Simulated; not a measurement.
**CuPt: equation of state with PBE**

Crystal: CuPt.

```xyz
2
Lattice="1.3623 0.7865 4.2445 -1.3623 0.7865 4.2445 0.0000 -1.5730 4.2445" Properties=species:S:1:pos:R:3 pbc="T T T"
Pt    0.0000    0.0000    6.3667
Cu    0.0000    0.0000    0.0000
```

The cell comes from a database or a generator and needn't be the stable form of this composition.

```json
{"Program": "unnamed code", "Task": "equation of state", "Functional": "PBE", "Potentials or basis": "all-electron LAPW, scalar-relativistic", "Basis error allowed": "0.0005 eV/atom", "k mesh": "11 × 11 × 11", "Occupations": "fermi-dirac, width 0.05 eV", "Spin": "no spin polarisation"}
```

The equilibrium volume is 14.01 Å³/atom, the bulk modulus at fixed shape and positions is 196 GPa and the pressure derivative of the bulk modulus is 5.2.

Energy against volume, from the lowest point:
```tsv
volume (Å³/atom)	energy (meV/atom)
12.825	73.28
13.098	41.37
13.371	19.25
13.644	5.79
13.916	0.00
14.189	0.99
14.462	8.00
```

All runs of the series together: 6.1 min on 1 thread of Intel(R) Xeon(R) Platinum 8488C (Sapphire Rapids), on a shared host.

Caveat: the cell was scaled at fixed shape and fractional positions, which overstates the stiffness of a crystal with free parameters, most of all of layers and chains. The run has no spin-orbit coupling, so splittings on Pt are missing.
